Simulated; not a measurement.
## Notes on HgC4F6

```xyz
11
Lattice="5.0294 0.0000 0.0000 -1.7165 5.5589 0.0000 -2.1468 -2.3712 5.6455" Properties=species:S:1:pos:R:3 pbc="T T T"
Hg    0.0000    0.0000    0.0000
C    -0.9006   -1.1904    4.5678
C     2.0667    4.3780    1.0777
F     0.3323   -1.6943    4.2020
F     0.8338    4.8820    1.4436
C    -1.1731    0.0530    4.1619
C     2.3392    3.1347    1.4836
F    -0.3663    0.8183    3.4833
F     1.5324    2.3694    2.1622
F    -2.3272    0.6934    4.4199
F     3.4934    2.4942    1.2256
```

The numbers come from plane-wave PAW DFT: r2SCAN, no spin polarisation, 500 eV, 4×4×3 (shifted by 0.5, 0, 0 steps) k points, fermi-dirac occupations (width 0.1 eV). Nothing was relaxed.

Task: Where is the largest force?

Result: The largest is on F10 (and as large on other atoms): 0.94 eV/Å, components (0.74, -0.57, -0.11). It makes 10° with the line to a nearest neighbour, C6 at 1.34 Å, pointing towards it.

Task: Is it stable against the elements?

Result: -0.86 eV an atom against the elements' usual phases (free molecules for gases, crystals otherwise, with no correction for O₂ or N₂), so it is bound against them; other compounds may still compete. Relaxing would lower it.

Task: What does the stress say?

Result: The pressure is -0.5 GPa (compression positive), so with the atoms held at these fractions the cell is close to zero pressure; the forces are large, so a full relaxation may end otherwise. The principal stresses -5.3, 0.2, 3.7 GPa differ, so its shape would change too.

Task: What is the band gap?

Result: The gap on the k mesh is 4.07 eV; the mesh may miss the band edges, so the true gap of this level can be smaller.

Origin: a database entry at a rescaled volume. Caveats: an odd or shifted mesh can miss the band edges, so this level's true gap may be smaller; no spin-orbit coupling, which can shift this gap by tenths of an eV.

Time and hardware: the run behind this (11 atoms in its input) took 2.5 min of wall time on one thread (processor not recorded). Command: `dft run input.yaml --threads 1 --pin off --max-ram 2560MiB --backend cpu --events-out ev --progress --plain --runs-dir out`. The program was a development build.
